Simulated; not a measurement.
Crystal: TlBiSe2.

```xyz
4
Lattice="2.1412 1.2362 7.5850 -2.1412 1.2362 7.5850 0.0000 -2.4724 7.5850" Properties=species:S:1:pos:R:3 pbc="T T T"
Bi    0.0000    0.0000    0.0000
Tl    0.0000    0.0000   11.3775
Se    0.0000    0.0000    5.9435
Se    0.0000    0.0000   16.8114
```

The cell comes from a database or a generator and needn't be the stable form of this composition.

| Item | Value |
| --- | --- |
| Program | unnamed code |
| Task | relaxation of cell and atoms |
| Functional | LDA |
| Potentials or basis | built-in PAW |
| Cutoff | 420 eV (not typed: the program's choice for these potentials) |
| k mesh | 7 × 7 × 7 |
| Occupations | fermi-dirac, width 0.05 eV |
| Spin | no spin polarisation |

At the start: volume 30.12 Å³/atom.

Where does the relaxation end?

It ends after 6 steps and the volume is 27.74 Å³/atom (-7.9 %); space group R-3m (No. 166, to 0.05 Å).

Step by step:
```
step  energy change (eV)  largest force (eV/Å)  volume (Å³)
   1              0.0000                0.0291       120.46
   2             -0.0741                0.4226       110.24
   3             -0.1028                0.0492       110.92
   4             -0.1047                0.0250       110.77
   5             -0.1069                0.0055       110.95
   6             -0.1053                0.0053       110.95
```

Final structure:
```cif
data_structure
_symmetry_space_group_name_H-M 'P 1'
_symmetry_Int_Tables_number 1
_cell_length_a 7.6423
_cell_length_b 7.6423
_cell_length_c 7.6423
_cell_angle_alpha 31.936
_cell_angle_beta 31.936
_cell_angle_gamma 31.936
_cell_volume 110.95
loop_
_atom_site_label
_atom_site_type_symbol
_atom_site_fract_x
_atom_site_fract_y
_atom_site_fract_z
_atom_site_occupancy
Bi1 Bi 0.00000 0.00000 0.00000 1
Tl1 Tl 0.50000 0.50000 0.50000 1
Se1 Se 0.25788 0.25788 0.25788 1
Se2 Se 0.74212 0.74212 0.74212 1
```

Caveat: the plane-wave basis is chosen anew once the cell has moved, so the energies of steps on either side of that aren't comparable; the PAW data sets come from PBE, with cores solved anew for the run's functional, which leaves a small shift of forces and pressure.

Cost: the LDA cell relaxation behind this (4 atoms in its input) needed 23 s of wall time on 2 threads of Arm Neoverse V2, with a peak memory of 0.48 GiB. Launch command: `dft run input.yaml --threads 2 --pin off --max-ram 5120MiB --backend cpu --events-out ev --progress --plain --runs-dir out`. The host was shared, so the time is rough. The program was a development build.
